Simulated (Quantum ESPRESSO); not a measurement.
## Te2Pd (Merenskyite) under changes of volume

One of the cells (24.111 Å³/atom); the others are scaled copies at fixed shape and fractional positions:

```xyz
3
Lattice="4.0365 0.0000 0.0000 -2.0183 3.4957 0.0000 0.0000 0.0000 5.1262" Properties=species:S:1:pos:R:3 pbc="T T T"
Te    2.0183    1.1652    3.8446
Te    0.0000    2.3305    1.2815
Pd    0.0000    0.0000    0.0000
```

| Property | Result |
| --- | --- |
| Program | Quantum ESPRESSO 7.5 |
| Functional | PBEsol |
| Potentials or basis | GBRV 1.5 PBEsol |
| Cutoff | 612 eV |
| Density cutoff | 4898 eV |
| k mesh | 8 × 8 × 5 |
| Occupations | fermi-dirac, width 0.05 eV |
| Spin | no spin polarisation |

```csv
volume (Å³/atom),energy over the lowest point (meV/atom),pressure (GPa)
22.664,?,?
23.147,45.51,8.5
23.629,23.76,5.9
24.111,9.46,3.5
24.593,1.78,1.4
25.075,0.00,-0.4
25.558,3.47,-2.0
```

Question: What does the run at 22.664 Å³/atom give?

Answer: Energy over the lowest point 75.60 meV/atom; pressure 11.4 GPa.

Worked out: A Birch-Murnaghan fit of order 3 (a polynomial in V^(-2/3)) to the other rows has its minimum at 24.99 Å³/atom with B0 = V·E''(V) = 92 GPa and B' = 5.1 at fixed shape and positions, which overstates the stiffness. It gives 75.71 meV/atom at 22.664 Å³/atom, against the run's 75.60, and -dE/dV = 11.5 GPa, against 11.4.

Energies are extrapolated to zero smearing.

Cost: 7 timed runs behind this (PBEsol single point; inputs of 3 atoms) took 18 to 29 s of wall time each (median 28 s), on 2 MPI ranks of Arm Neoverse V2. Launch command: `OMP_NUM_THREADS=1 mpirun -n 2 pw.x -nk 2 -in pw.in > pw.out`. The hosts were shared with other jobs, which can slow a run.
